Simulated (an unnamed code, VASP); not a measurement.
BiSe: VASP beside the unnamed code

```
CELL_PARAMETERS angstrom
0.00000 3.43869 2.86649
3.43869 0.00000 2.86649
3.43869 3.43869 0.00000
ATOMIC_POSITIONS crystal
Bi 0.00000 0.00000 0.00000
Se 0.50000 0.50000 0.50000
```

Alike in both runs: task single point; functional PBE; k mesh 14 × 14 × 14; occupations gaussian, width 0.15 eV; no spin polarisation.

```csv
,VASP,unnamed code
version,VASP 6.6.1,unnamed code
potentials or method,"VASP PAW PBE potentials, release 64 (Bi_d, Se)","scalar-relativistic, plane waves, PAW"
plane-wave cutoff (eV),520,420
valence electrons in the cell,21,31
```

```csv
,VASP,unnamed code,unnamed code less VASP
gap on the k mesh at the Fermi level (eV),none,none,-
pressure (GPa),-3.3,-3.3,+0.01
largest component of the traceless stress (GPa),6.54,6.52,-0.016
```

A gap of «none» marks a metal or a gap that the smearing closes. The functional is the same, so the differences come from potentials, cutoffs and numerics. The two sets of potentials don't hold the same shells in valence.

Caveats: spin-orbit coupling is left out, which moves the levels of the heavy elements.

How long it took:

|  | VASP | unnamed code |
| --- | --- | --- |
| wall time | not given | 31 s |
| run on | 1 core | 1 thread |
| processor | Intel Xeon 6975P-C (Granite Rapids) | Arm Neoverse N1 |
| launch command | `mpirun -np 1 vasp_std > vasp.out` | `dft run input.yaml --threads 1 --pin off --max-ram 2048MiB --backend cpu --events-out ev --progress --plain --runs-dir out` |

Each run was timed once on a shared host, so it is rough. A run may also have computed things that aren't shown. The unnamed code was a development build.
